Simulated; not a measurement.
Runs of the program on CsSnBr3. The structure is cubic, space group Pm-3m (No. 221). The conventional cell has a = 5.839 Å, b = 5.839 Å, c = 5.839 Å, α = 90.00°, β = 90.00°, γ = 90.00°. Around Cs (site symmetry m-3m) lie 12 Br at 4.13 Å. Sn (site symmetry m-3m) has 6 Br at 2.92 Å as nearest neighbours. Br (site symmetry 4/mmm) has 2 Sn at 2.92 Å as nearest neighbours. The cell is a database's computed one.

| level | gap on the mesh (eV) | pressure (GPa) | relaxed volume (Å³/atom) |
| --- | --- | --- | --- |
| PBEsol+D4 | (c) | 0.0 | (a) |
| PBEsol+D3(BJ) | 1.69 | 0.0 | 36.59 |
| BLYP+D3(BJ) | 1.97 | 0.0 | (d) |
| BLYP+D4 | (b) | 0.0 | 40.70 |
| revPBE+D4 | 1.92 | 0.0 | 40.21 |
| RPBE+D4 | 1.93 | 0.0 | 40.25 |
| RPBE+D3(BJ) | 1.55 | 0.0 | 32.44 |
| revPBE+D3(BJ) | 1.90 | 0.0 | 39.76 |

Alike in all rows: task relaxation of cell and atoms; potentials or basis built-in PAW; no spin polarisation; cell relaxed; k mesh 5 × 5 × 5; cutoff (eV) 420; smearing fermi-dirac 0.05 eV.

Question: Estimate the missing entries.

Answer: (a) 37.23; (b) 2.00; (c) 1.72; (d) 39.81.

Caveats: odd divisions of the mesh miss points on the zone boundary, where band edges often lie, so the gap on the mesh can be too wide; the plane-wave basis is chosen anew once the cell has moved, so the energies of steps on either side of that aren't comparable; spin-orbit coupling is left out, which moves the levels of the heavy elements; the PAW data sets come from PBE, with cores solved anew for the run's functional, which leaves a small shift of forces and pressure; the volume moved by over 15 % (some runs).

A k mesh can miss the band edges, and the runs leave out spin-orbit coupling on Br, Cs, Sn.

Runs at the PBE level aren't shown here.

Cost: 8 timed runs behind this (inputs of 5 atoms) needed 2.7 to 6.4 s of wall time each (median 4 s), on 2 threads of Intel Xeon 6975P-C (Granite Rapids) or Intel Xeon Platinum 8488C (Sapphire Rapids). Among them: BLYP+D3(BJ) cell relaxation, 2.7 s; revPBE+D3(BJ) cell relaxation, 2.9 s; revPBE+D4 cell relaxation, 3.7 s; BLYP+D4 cell relaxation, 4.4 s; PBEsol+D4 cell relaxation, 4.5 s; RPBE+D3(BJ) cell relaxation, 6.4 s. Each time covers all that its run computed. The hosts were shared, and the program was a development build.
